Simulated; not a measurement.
# ThS2, one structure, two calculations

Cell: a COD entry, its atoms then relaxed with PBE in this cell.

Space group Pnma (No. 62); a = 7.2630, b = 4.2670, c = 8.6170 Å.

```csv
site,Wyckoff,site symmetry,x,y,z
Th,4c,.m.,0.7504,0.7500,0.1183
S5,4c,.m.,0.1394,0.7500,0.0705
S9,4c,.m.,0.5280,0.7500,0.8344
```

One atom of each set is listed.

First run. All values are calculated (DFT, PBE, plane waves and PAW, scalar-relativistic, 420 eV cutoff, Γ-centred 4×7×4 k-points, Fermi–Dirac smearing 0.02 eV), not measured.

| site | V_zz (10²¹ V/m²) | η |
| --- | --- | --- |
| Th | -18.94 | 0.53 |
| S5 | 2.17 | 0.34 |
| S9 | -2.74 | 0.12 |

Second run. The same atoms and settings, except that the functional is r2SCAN and the cutoff is 500 eV.

(1) What does the second run give?

Answers

(1) 

```csv
site,V_zz,η,change of V_zz
Th,-19.66,0.52,-0.72
S5,2.20,0.24,+0.03
S9,-2.63,0.10,+0.11
```

The largest change of V_zz is on Th, from -18.94 to -19.66. In per cent, |V_zz| changes by +4 on Th, -4 to +1 on S (all sites that start above 0.5).

Spin–orbit coupling is left out, which shifts gradients on Th by tens of per cent.

Cost: of two timed runs behind this (inputs of 12 atoms), the shorter needed 73 s of wall time and the longer 2.2 min, on one thread of AMD EPYC 7R43 (Zen 3). Launch command: `dft run input.yaml --threads 1 --pin off --max-ram 3072MiB --backend cpu --events-out ev --progress --plain --runs-dir out`. The hosts were shared, and the program was a development build.
